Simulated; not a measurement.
The system is NbMoW.

```
W Mo Nb
1.0
     0.00000    2.27316    6.80817
     1.60428    0.00000    6.80817
     1.60428    2.27316    0.00000
W Mo Nb
1 1 1
Cartesian
  1.6043 2.2732 9.0286
  1.6043 2.2732 0.0443
  1.6043 2.2732 4.5435
```

The cell comes from a database or a generator and needn't be the stable form of this composition.

A run of the program on this cell left the log below. Logs are shortened: lines on timing, memory, paths and dates and some standing lists are left out, and cuts for length are marked.

```text
Warning: RAYON_NUM_THREADS=2 ignored (pool sized by the plan → 2); use --threads N
basis.fft_grid_basis auto: the FFT boxes are laid along the combinations [[1, -1, 0], [0, 1, 0], [0, 0, 1]] of the cell's own vectors, 2.782, 6.995 and 2.782 Å long. The dense box has 20×48×20 points. Along the cell's own vectors, as sized, it would have 48×48×20, 2.40 times as many. basis.fft_grid_basis: typed keeps the cell's own vectors: state it where this run's energies or levels are differenced outside the engine with another run's, or held beside a run that keeps those vectors. Those combinations have planes normal to reciprocal vector 3, as the cell's own vectors have. Each planar average written beside output.write_density, output.write_potential has a row for each plane of the box: 20. The volumetric files lie along those combinations, not along the cell's own vectors: a cube or XSF file states them, and fields.json those of NumPy files.
Engine: dft, aarch64-unknown-linux-gnu
Pseudopotentials: kind: paw
Pseudopotential: W, paw, valence charge 14, recommended cutoff 420 eV (normal), W.paw
Pseudopotential: Mo, paw, valence charge 14, recommended cutoff 420 eV (normal), Mo.paw
Pseudopotential: Nb, paw, valence charge 13, recommended cutoff 420 eV (normal), Nb.paw
Functional definition: PBEsol
  exchange = pbesol_x
  correlation = pbesol_c
Crystal: 3 atoms, lattice volume = 49.656 Å³
Basis set: ecut = 420 eV, 965 PW (Γ), FFT grids on a1−a2, a2, a3, exchange–correlation on 40×96×40 points (8 copies of the dense FFT grid, shifted against one another)
Bands: 25, of which v1, the nominal top of the filled ones, is band 21 counted from 1 (20 counted from 0)
Symmetry: 4 space group operations
Space group: Fmm2 (ITA 42), of the structure as read, at distance tolerance 3.7e-5 Å
k-points: 171 of 1000 (time reversal used)
Non-local potential: W, projectors of the file, l = 0: 3, l = 1: 2, l = 2: 2, l = 3: 1
Non-local potential: Mo, projectors of the file, l = 0: 3, l = 1: 2, l = 2: 2, l = 3: 1
Non-local potential: Nb, projectors of the file, l = 0: 3, l = 1: 2, l = 2: 2, l = 3: 1
PAW form: soft (Blöchl's): semilocal exchange-correlation on the pseudo side does not see the compensation charge
PAW frozen core: W, regenerated for the run's functional, and the local potential with it (the file was generated under x = pbe(κ = 0.804, μ = 0.2195149727645171), c = pbe(β = 0.06672455060314922))
PAW frozen core: Mo, regenerated for the run's functional, and the local potential with it (the file was generated under x = pbe(κ = 0.804, μ = 0.2195149727645171), c = pbe(β = 0.06672455060314922))
[... 16 lines left out ...]
SCF converged after 6 iterations
Free energy (F): -19649.670497 eV
Harris-Foulkes:  -19649.670498 eV  (|F-HF|=6.44e-9)
Internal energy: -19649.658102 eV  (E = F + TS)
E sigma→0 (E₀):  -19649.664300 eV
Entropy (-TS):   -0.012395 eV (-4.132 meV/atom)
Fermi energy:    19.930139 eV
--- Per-component energies (eV) ---
  E_band       = -218.387898
  E_kinetic    = 1284.684821
  E_local      = -2129.887002  (includes V_loc(G=0)·N_el)
  E_nonlocal   = 269.065344
  E_hartree    = 708.883320
  E_xc         = -621.737502
  E_vxc        = -679.154814  (∫ρ·V_xc dr)
  E_paw        = -14597.408103  (= ΣΔE_a)
  E_vpaw       = -380.862548  (= ΣTr[D̂ρ^β])
  E_aug_tail   = -0.000021  (compensation charges beyond the density's cutoff)
  E_ewald      = -4563.878760
  E_core_change = 0.619800  (= ΣΔE_core)
  E_smearing   = -0.012395  (= −TS)
  E_closure    = -0.000000  (closes the sum)
  Σ components = -19649.670497   (vs F -19649.670497, Δ=0.00e0)
--- Forces (eV/Å), atoms counted from 1 ---
  atom   1  W      0.00000000     0.00000000     0.17250838
  atom   2  Mo     0.00000000     0.00000000    -0.15146839
  atom   3  Nb     0.00000000     0.00000000    -0.02103450
  max |Σ_I F_I| component: 5.49e-6 eV/Å
--- Stress (GPa, compression-positive) ---
       -7.191114       0.000000       0.000000
        0.000000      -6.979669       0.000000
        0.000000       0.000000      -7.107670
  P = ⅓ Tr σ = -7.0928 GPa (-70.928 kbar)
--- Band table (eV; the first three rows and the last of 171) ---
  k-point 0: bands = ["-53.6857", "-40.7360", "-34.3069", "-18.0078", "-17.6111", "-17.4076", "-14.8398", "-14.4515", "-14.2756", "-10.4511", "-9.8379", "-9.5901", "12.2480", "14.9506", "15.7718", "17.3513", "18.0756", "19.2865", "19.3402", "19.3902", "19.5686", "19.8443", "21.7895", "21.9494", "22.3358"]
  k-point 1: bands = ["-53.6803", "-40.7258", "-34.2908", "-17.9971", "-17.6600", "-17.4464", "-14.8281", "-14.5012", "-14.3143", "-10.4377", "-9.9157", "-9.6465", "12.5914", "15.2553", "16.0652", "17.3888", "18.1132", "18.8107", "19.1973", "19.3474", "19.4399", "19.8110", "21.6237", "21.8072", "22.2539"]
  k-point 2: bands = ["-53.6663", "-40.6992", "-34.2483", "-17.9694", "-17.8357", "-17.4949", "-14.8003", "-14.6848", "-14.3567", "-10.4017", "-10.1970", "-9.7065", "13.5037", "15.8931", "16.5778", "17.4007", "18.0422", "18.3331", "18.6420", "19.0031", "19.1461", "20.7186", "21.3992", "21.6734", "22.1639"]
  k-point 170: bands = ["-53.6857", "-40.7360", "-34.3069", "-18.0119", "-17.6112", "-17.4076", "-14.8289", "-14.4512", "-14.2756", "-10.4614", "-9.8383", "-9.5901", "12.7602", "14.4318", "15.3014", "17.1709", "18.5974", "19.0605", "19.1906", "19.3228", "19.9495", "21.1596", "21.3774", "21.7368", "21.9259"]
```

Problem. What input gives this log?

Solution. Single point with PBEsol, no spin polarisation. The files as run (others can give the same):

input.yaml
```yaml
crystal:
  lattice:
    - [0.0, 2.27316204, 6.80817098]
    - [1.60428321, 0.0, 6.80817098]
    - [1.60428321, 2.27316204, 0.0]
  atoms:
    - { symbol: W, position: [0.66307042, 0.66307042, 0.33692958] }
    - { symbol: Mo, position: [0.00325105, 0.00325105, 0.99674895] }
    - { symbol: Nb, position: [0.33367754, 0.33367754, 0.66632246] }
hamiltonian:
  xc: pbesol
  pseudopotentials: { kind: paw }
kpoints:
  mp_grid: { grid: [10, 10, 10] }
scf:
  occupations: { method: fermi_dirac, width: 0.05 }
output:
  forces: true
  stress: true
  eigenvalues: true
  write_density: true
  write_potential: true
  elf: true
  volumetric_format: npy
```

Potentials or basis: built-in PAW.
The run is started by
```sh
$ dft run input.yaml --threads 2 --pin off --max-ram 5632MiB --backend cpu --events-out ev --progress --plain --runs-dir out
```

Caveat: the PAW data sets come from PBE, with cores solved anew for the run's functional, which leaves a small shift of forces and pressure.
